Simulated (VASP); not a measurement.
# AlN: RPA pressure from two volumes

AlN, Fm-3m (no. 225), 2 atoms in the cell. PBE, RPA total energies; PAW potentials Al_GW, N_GW (PBE set).

Long-wave limit: k.p perturbation theory (LOPTICS); k mesh of the exchange step: 6 × 6 × 6; Volumes (share of the given one): 0.97, 1.03.

## Input

INCAR.step1:
```
ISMEAR = 0
SIGMA = 0.05
EDIFF = 1E-8
PREC = Accurate
LASPH = T
LREAL = F
LCHARG = F
ENCUT = 500
GGA = PE
LWAVE = T
ALGO = Normal
KPAR = 4
```

INCAR.step2:
```
ISMEAR = 0
SIGMA = 0.05
EDIFF = 1E-8
PREC = Accurate
LASPH = T
LREAL = F
LCHARG = F
ENCUT = 500
GGA = PE
ALGO = Eigenval
NELM = 1
LWAVE = F
PRECFOCK = Fast
LHFCALC = T
AEXX = 1.0
ALDAC = 0.0
AGGAC = 0.0
HFRCUT = -1
KPAR = 4
```

INCAR.step3:
```
ISMEAR = 0
SIGMA = 0.05
EDIFF = 1E-8
PREC = Accurate
LASPH = T
LREAL = F
LCHARG = F
ENCUT = 500
GGA = PE
ALGO = ACFDT
NOMEGA = 12
LWAVE = F
PRECFOCK = Fast
LOPTICS = T
```

KPOINTS.step1:
```
k-points
0
Gamma
  6 6 6
```

KPOINTS.step3:
```
Automatic mesh
0
Gamma
  5 5 5
  0 0 0
```

POSCAR.step1:
```
AlN
1.0
    0.0000000000      2.0139659080      2.0139659080
    2.0139659080      0.0000000000      2.0139659080
    2.0139659080      2.0139659080      0.0000000000
Al N
1 1
Direct
    0.5000000000      0.5000000000      0.5000000000
    0.0000000000      0.0000000000      0.0000000000
```

POSCAR.step4:
```
AlN
1.0
    0.0000000000      2.0546630527      2.0546630527
    2.0546630527      0.0000000000      2.0546630527
    2.0546630527      2.0546630527      0.0000000000
Al N
1 1
Direct
    0.5000000000      0.5000000000      0.5000000000
    0.0000000000      0.0000000000      0.0000000000
```

Commands (each step's output is kept before the next begins):
```
cat potpaw_PBE.64/Al_GW/POTCAR potpaw_PBE.64/N_GW/POTCAR > POTCAR
cp INCAR.step1 INCAR
cp KPOINTS.step1 KPOINTS
cp POSCAR.step1 POSCAR
mpirun -np 4 vasp_std > vasp.out
cp INCAR.step2 INCAR
mpirun -np 4 vasp_std > vasp.out
rm WAVECAR CHG
cp INCAR.step3 INCAR
cp KPOINTS.step3 KPOINTS
mpirun -np 4 vasp_std > vasp.out
rm WAVECAR CHG WAVEDER
cp INCAR.step1 INCAR
cp KPOINTS.step1 KPOINTS
cp POSCAR.step4 POSCAR
mpirun -np 4 vasp_std > vasp.out
cp INCAR.step2 INCAR
mpirun -np 4 vasp_std > vasp.out
rm WAVECAR CHG
cp INCAR.step3 INCAR
cp KPOINTS.step3 KPOINTS
mpirun -np 4 vasp_std > vasp.out
```

## Result

- RPA pressure (GPa): -0.4
- Volumes (Å³/atom): 8.169, 8.674
- Energy, smaller less larger volume (meV/atom): -1.3
- Pressure with exact exchange and no correlation (GPa): -13.6
- Pressure from correlation alone (GPa): 13.2
- Pressure in PBE (GPa): -0.2

The pressure is the energy difference between the two volumes (0.97 and 1.03 of the given one) over their difference.

Limits: this is another structure than the stable one of the compound.

VASP 6.6.1 took 218 s on 4 cores (Intel Xeon Platinum 8488C (Sapphire Rapids)), a shared host.
